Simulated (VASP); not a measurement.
Cu2O (Cuprite): relaxation of cell and atoms with PBE

Cu2O (Cuprite):

```
Cu O
1.0
     4.26000    0.00000    0.00000
     0.00000    4.26000    0.00000
     0.00000    0.00000    4.26000
Cu O
4 2
Direct
  0.75000 0.25000 0.75000
  0.75000 0.75000 0.25000
  0.25000 0.75000 0.75000
  0.25000 0.25000 0.25000
  0.50000 0.50000 0.50000
  0.00000 0.00000 0.00000
```

```
Program                : VASP 6.6.1
Task                   : relaxation of cell and atoms
Functional             : PBE
Potentials or basis    : VASP PAW PBE potentials, release 64 (Cu_GW, O_GW)
Cutoff                 : 630 eV
k mesh                 : 6 × 6 × 6
Occupations            : fermi-dirac, width 0.05 eV
Spin                   : no spin polarisation
Further INCAR settings : ALGO = Fast; EDIFF = 1e-06; IBRION = 2; EDIFFG = -0.005; NSW = 60; ISIF = 3
```

```json
{
 "Relaxed volume": "13.15 Å³/atom",
 "Relaxed cell": "a = 4.290 Å, b = 4.290 Å, c = 4.290 Å, α = 90.00°, β = 90.00°, γ = 90.00°",
 "Space group after relaxing (to 0.05 Å)": "Pn-3m (No. 224)",
 "Energy gained by relaxing": "1.7 meV/atom",
 "Ionic steps": "5",
 "Pressure after relaxing": "0.0 GPa",
 "Band gap on the k mesh": "0.49 eV, direct"
}
```

Step by step:
| step | energy change (eV) | largest force (eV/Å) | pressure (GPa) | volume (Å³) |
| --- | --- | --- | --- | --- |
| 1 | 0.0000 | 0.0000 | 2.36 | 77.31 |
| 2 | -0.0079 | 0.0000 | -1.00 | 79.45 |
| 3 | -0.0101 | 0.0000 | 1.31 | 78.74 |
| 4 | -0.0094 | 0.0000 | -1.40 | 79.14 |
| 5 | -0.0099 | 0.0000 | 0.04 | 78.93 |

Final structure:
```cif
data_structure
_symmetry_space_group_name_H-M 'P 1'
_symmetry_Int_Tables_number 1
_cell_length_a 4.2896
_cell_length_b 4.2896
_cell_length_c 4.2896
_cell_angle_alpha 90.000
_cell_angle_beta 90.000
_cell_angle_gamma 90.000
_cell_volume 78.93
loop_
_atom_site_label
_atom_site_type_symbol
_atom_site_fract_x
_atom_site_fract_y
_atom_site_fract_z
_atom_site_occupancy
Cu1 Cu 0.75000 0.25000 0.75000 1
Cu2 Cu 0.75000 0.75000 0.25000 1
Cu3 Cu 0.25000 0.75000 0.75000 1
Cu4 Cu 0.25000 0.25000 0.25000 1
O1 O 0.50000 0.50000 0.50000 1
O2 O 0.00000 0.00000 0.00000 1
```

Levels at points of the mesh, in eV from the valence-band top:
```tsv
k point	band 24	band 25	band 26	band 27	band 28	band 29	band 30	band 31	band 32	band 33
(0.00, 0.00, 0.00)	-1.52	-1.52	0.00	0.00	0.00	0.49	1.31	1.31	7.81	7.81
(0.50, 0.00, 0.00)	-1.63	-1.16	-1.16	-0.38	-0.38	2.21	2.21	4.24	4.24	7.32
(0.50, 0.50, 0.00)	-1.43	-1.18	-1.18	-0.63	-0.63	1.91	1.91	3.81	3.81	6.75
(0.50, 0.50, 0.50)	-1.57	-0.97	-0.55	-0.55	-0.55	2.48	2.48	2.48	4.82	4.82
```

It took 2.4 min on 1 thread of Intel(R) Xeon(R) 6975P-C (Granite Rapids), with other jobs on the host, peak memory 0.24 GiB.

A k mesh can miss the band edges. Zero-point motion and thermal expansion aren't in these numbers.
